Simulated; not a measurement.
# 17O NMR of the central transition in CaRh2O4

Cell: a Materials Project structure (computed, not necessarily an observed phase).

Space group Pnma (No. 62); a = 9.0374, b = 3.1228, c = 10.7877 Å.

| site | Wyckoff | site symmetry | x | y | z |
| --- | --- | --- | --- | --- | --- |
| Ca | 4c | .m. | 0.7654 | 0.7500 | 0.6612 |
| Rh5 | 4c | .m. | 0.5913 | 0.2500 | 0.9019 |
| Rh9 | 4c | .m. | 0.9471 | 0.7500 | 0.8839 |
| O13 | 4c | .m. | 0.5878 | 0.2500 | 0.5732 |
| O17 | 4c | .m. | 0.9598 | 0.2500 | 0.2889 |
| O21 | 4c | .m. | 0.8820 | 0.2500 | 0.5274 |
| O25 | 4c | .m. | 0.6928 | 0.7500 | 0.3326 |

One atom of each set is listed.

Method: Kohn–Sham DFT, r2SCAN, plane waves and PAW, scalar-relativistic, 500 eV cutoff, Γ-centred 3×8×3 k-points, Fermi–Dirac smearing 0.02 eV.

17O has I = 5/2 and Q = -25.58 mb (Pyykkö 2018); at 35.2 T its Larmor frequency is ν₀ = 203.3 MHz. Only the quadrupole interaction is simulated: positions count from each site's isotropic chemical shift, and J coupling is left out, as are shift anisotropy and dipolar coupling, which fast spinning averages.

Question: What does the 17O spectrum (fast magic-angle spinning) show for each site?

Answer: 

```
site                                    first shell  C_Q (MHz)     η  P_Q (MHz)  δ_QIS (ppm)  breadth (kHz)
 O13                 3 Rh at 2.07 Å, 2 Ca at 2.43 Å       2.73  0.35       2.79        -1.13          0.528
 O17  3 Rh at 2.03–2.05 Å; also 2 Ca at 2.46–2.54 Å       7.91  0.28       8.01        -9.32           4.33
 O21            3 Rh at 2.04–2.08 Å, 2 Ca at 2.37 Å       2.98  0.23       3.00        -1.31          0.604
 O25            3 Rh at 2.08–2.09 Å, 2 Ca at 2.45 Å       4.53  0.28       4.59        -3.05           1.42
```

δ_QIS = −(ν_Q²/30ν₀²)[I(I+1) − 3/4](1 + η²/3) × 10⁶ ppm with ν_Q = 3|C_Q|/[2I(2I−1)]; it falls as 1/B₀² in ppm, and the breadth as 1/B₀ in kHz.

At O17 V_zz stands upright on the plane through its three neighbours (within 5°).

Without spin–orbit coupling (the program notes it for Rh) the gradients can shift by some per cent, and by up to a factor of two, as the program warns.

The run behind this (28 atoms in its input) took 3.9 min of wall time on one thread of Arm Neoverse V1, with a peak memory of 1.6 GiB. The command was `dft run input.yaml --threads 1 --pin off --max-ram 3072MiB --backend cpu --events-out ev --progress --plain --runs-dir out`. The host was shared, so the time is rough. The program was a development build.
